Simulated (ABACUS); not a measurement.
MgTe under changes of volume

One of the cells (26.262 Å³/atom); the others are scaled copies at fixed shape and fractional positions:

```
Te Mg
1.0
     0.00000    2.97240    2.97240
     2.97240    0.00000    2.97240
     2.97240    2.97240    0.00000
Te Mg
1 1
Cartesian
  2.9724 2.9724 2.9724
  0.0000 0.0000 0.0000
```

The cell comes from a database or a generator and needn't be the stable form of this composition.

```yaml
Program: ABACUS 3.10.1
Functional: PBE
Potentials_or_basis: PseudoDojo NC SR 0.4.1 PBE standard
Cutoff: 1143 eV
Density_cutoff: 4572 eV
Basis: plane waves
k_mesh: 8 × 8 × 8
Occupations: fermi-dirac, width 0.05 eV
Spin: no spin polarisation
```

```tsv
volume (Å³/atom)	energy over the lowest point (meV/atom)	pressure (GPa)	gap on the mesh (eV)
24.686	?	?	?
25.211	13.15	3.0	0.47
25.736	5.31	1.8	0.46
26.262	1.03	0.8	0.45
26.787	0.00	-0.2	0.44
27.312	1.90	-1.0	0.43
27.837	6.44	-1.8	0.41
```

Task: What does the run at 24.686 Å³/atom give?

Result: Energy over the lowest point 25.02 meV/atom; pressure 4.2 GPa; gap on the mesh 0.48 eV.

Worked out: A Birch-Murnaghan fit of order 3 (a polynomial in V^(-2/3)) to the other rows has its minimum at 26.70 Å³/atom with B0 = V·E''(V) = 46 GPa and B' = 4.1. It gives 24.95 meV/atom at 24.686 Å³/atom, against the run's 25.02, and -dE/dV = 4.2 GPa, against 4.2. A straight line through the other rows of the gap, of slope -0.576 eV per unit of ln V, extrapolates to 0.48 eV, against the run's 0.48.

Energies are extrapolated to zero smearing.

Caveats: spin-orbit coupling is left out, which moves the levels of the heavy elements.

A mesh can miss the band edges.

Time and hardware: 7 timed runs behind this (PBE equation of state; inputs of 2 atoms) took 8 to 9.1 s of wall time each (median 8.8 s), on 4 MPI ranks of Intel Xeon Platinum 8488C (Sapphire Rapids). Launch command: `OMP_NUM_THREADS=1 mpirun -np 4 abacus > log`. The hosts were shared with other jobs.
